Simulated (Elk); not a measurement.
CuO (Tenorite): band structure with PBE

CuO (Tenorite):

```
CELL_PARAMETERS angstrom
2.34185 -1.71130 0.00000
2.34185 1.71130 0.00000
-0.85003 0.00000 5.05787
ATOMIC_POSITIONS crystal
Cu 0.50000 0.00000 0.50000
Cu 0.00000 0.50000 0.00000
O 0.41840 0.58160 0.75000
O 0.58160 0.41840 0.25000
```

| Quantity | Value |
| --- | --- |
| Program | Elk 11.2.3 (patched build) |
| Task | band structure |
| Functional | PBE |
| Potentials or basis | APW+lo |
| rgkmax | 8 |
| k mesh | 10 × 10 × 5 |
| Occupations | fermi-dirac, width 0.05 eV |
| Spin | no spin polarisation |
| Band path | G-Y-F-L-I |
| tasks | [0, 21] |
| Muffin-tin radii | O 1.47, Cu 1.96 bohr |
| gmaxvr | 14 |
| lmaxapw | 10 |
| lmaxo | 10 |
| nrmtscf | 1.5 |
| nempty | 8 |
| epspot | 1e-06 |
| epsengy | 1e-05 |
| maxscl | 120 |
| tforce | yes |

```
Largest force                        : 0.237 eV/Å
Band gap along the path              : none (metal or under the smearing width)
Density of states at the Fermi level : 2.40 states/eV per cell
```

Forces on the atoms (eV/Å):
```
Cu   0.000  0.000  0.000
Cu   0.000  0.000  0.000
O    0.000 -0.237  0.000
O    0.000  0.237  0.000
```

Levels at the corners of the path, in eV from the Fermi level:
| point | band 21 | band 22 | band 23 | band 24 | band 25 | band 26 |
| --- | --- | --- | --- | --- | --- | --- |
| Γ | -2.15 | -1.66 | 0.21 | 0.94 | 1.69 | 6.00 |
| Y | -1.65 | -1.21 | -0.66 | 1.07 | 3.30 | 7.06 |
| F | -1.33 | -1.33 | -0.66 | 0.18 | 4.21 | 6.12 |
| L | -1.31 | -1.31 | -0.42 | -0.42 | 5.18 | 5.18 |
| I | -1.49 | -1.49 | -0.29 | -0.29 | 5.81 | 5.81 |

Run time: 2.9 min on 4 threads of Arm Neoverse V2 (shared host), peak memory 0.36 GiB.

Caveat: the run has no spin polarisation; semilocal functionals often make such compounds metallic where correlation or magnetic order opens a gap, which also shifts bond lengths; forces at this basis size can be off by some per cent; some core charge leaks from the spheres.
